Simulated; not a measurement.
The calculation used DFT, PBE, PAW with the program's default frozen-core files, scalar-relativistic.

Fixed geometries (conventional cell, sites, source; prototypes and MP cells may be hypothetical) and settings:

CsAu: Pm-3m, a = 4.26 Å, b = 4.26 Å, c = 4.26 Å, α = 90.00°, β = 90.00°, γ = 90.00°; Cs 1b (0.500 0.500 0.500), Au 1a (0.000 0.000 0.000); COD 1517937, measured; 10×10×10 k mesh, smearing 0.05 eV, no spin
CsBr: Pm-3m, a = 4.33 Å, b = 4.33 Å, c = 4.33 Å, α = 90.00°, β = 90.00°, γ = 90.00°; Cs 1a (0.000 0.000 0.000), Br 1b (0.500 0.500 0.500); MP-relaxed cell mp-22906; 6×6×6 k mesh, smearing 0.02 eV, no spin
Cs2O: R-3m, a = 4.26 Å, b = 4.26 Å, c = 18.99 Å, α = 90.00°, β = 90.00°, γ = 120.00°; Cs 6c (0.000 0.000 0.256), O 3a (0.000 0.000 0.000); COD 9009127, reported; 8×8×8 k mesh, smearing 0.03 eV, no spin
CsCl: Pm-3m, a = 4.12 Å, b = 4.12 Å, c = 4.12 Å, α = 90.00°, β = 90.00°, γ = 90.00°; Cs 1a (0.000 0.000 0.000), Cl 1b (0.500 0.500 0.500); COD 9008789, reported; 6×6×6 k mesh, smearing 0.03 eV, no spin
CsI: Pm-3m, a = 4.57 Å, b = 4.57 Å, c = 4.57 Å, α = 90.00°, β = 90.00°, γ = 90.00°; Cs 1a (0.000 0.000 0.000), I 1b (0.500 0.500 0.500); COD 9008790, reported; 7×7×7 k mesh, smearing 0.01 eV, no spin

Semilocal functionals give too small gaps and can close them; gaps under 0.4 eV may also close off the mesh.

Spin–orbit coupling is left out, though it moves levels of the heavy atoms by tenths of an eV or more.

Task: Order by the Bader charge on Cs, lowest value first.
A. CsBr (Pm-3m)
B. CsI (Pm-3m)
C. CsAu (Pm-3m)
D. Cs2O (R-3m)
E. CsCl (Pm-3m)

Result: D (+0.69 e), C (+0.74 e), B (+0.79 e), A (+0.82 e), E (+0.83 e).

Timing: 5 timed runs behind this (inputs of 2 to 3 atoms) needed 9.7 to 46 s of wall time each (median 11 s), on one thread of Arm Neoverse V2 or Intel Xeon 6975P-C (Granite Rapids), where recorded. Launch command of the longest: `dft run input.yaml --threads 1 --pin off --max-ram 3072MiB --backend cpu --events-out ev --progress --plain --runs-dir out`. Some hosts were shared with other jobs. The program was a development build.
